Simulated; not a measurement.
CsBrF₆ (space group R-3) relaxed with several functionals (plane waves to 420 eV, scalar-relativistic PAW, no spin-orbit coupling, symmetry kept). The database cell has 17.48 Å³/atom; its temperature or method isn't stated, so the comparison with it is no error of the functional. No moments.

```csv
functional,conventional cell,V (Å³/atom),against the database cell (%),gap on mesh (eV),largest moment (μB)
PBE,"a = 8.253 Å, b = 8.253 Å, c = 8.287 Å, α = 90.00°, β = 90.00°, γ = 120.00°",20.37,16.5,4.03,0.00
LDA,"a = 7.594 Å, b = 7.594 Å, c = 7.704 Å, α = 90.00°, β = 90.00°, γ = 120.00°",16.03,-8.3,4.03,0.00
PBE+D3(BJ),"a = 8.020 Å, b = 8.020 Å, c = 8.150 Å, α = 90.00°, β = 90.00°, γ = 120.00°",18.92,8.2,4.01,0.00
```

Run times: 3 of the runs behind this (inputs of 8 atoms) took 54 s to 2.1 min of wall time each, on 2 to 4 threads of Arm Neoverse V2. The hosts were shared, and the program was a development build.
